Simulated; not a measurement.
## CuO (Tenorite): the effect of functional

Crystal: CuO (Tenorite).

```
CELL_PARAMETERS angstrom
2.34185 -1.71130 0.00000
2.34185 1.71130 0.00000
-0.85003 0.00000 5.05787
ATOMIC_POSITIONS crystal
Cu 0.50000 0.00000 0.50000
Cu 0.00000 0.50000 0.00000
O 0.41840 0.58160 0.75000
O 0.58160 0.41840 0.25000
```

Alike in all runs:

- Program: an electronic-structure code
- Task: band structure
- Potentials or basis: all-electron LAPW, scalar-relativistic
- Cutoff: 406 eV (chosen from the basis error)
- Basis error allowed: 0.002 eV/atom
- k mesh: 10 × 10 × 5
- Occupations: fermi-dirac, width 0.05 eV
- Spin: no spin polarisation

```csv
functional,pressure (GPa),largest force (eV/Å)
PBEsol,?,?
LDA,-9.5,0.46
r2SCAN,-1.4,0.28
```

Task: What does the run with functional PBEsol give?

Result: Pressure -2.7 GPa; largest force 0.36 eV/Å.

Caveats: the run has no spin polarisation.

Runs at the PBE level aren't shown here.

Timing: 3 timed runs behind this (inputs of 4 atoms) took 39 to 46 s of wall time each, on 2 threads of AMD EPYC 7R13 (Zen 3). The hosts were shared with other jobs. The program was a development build.
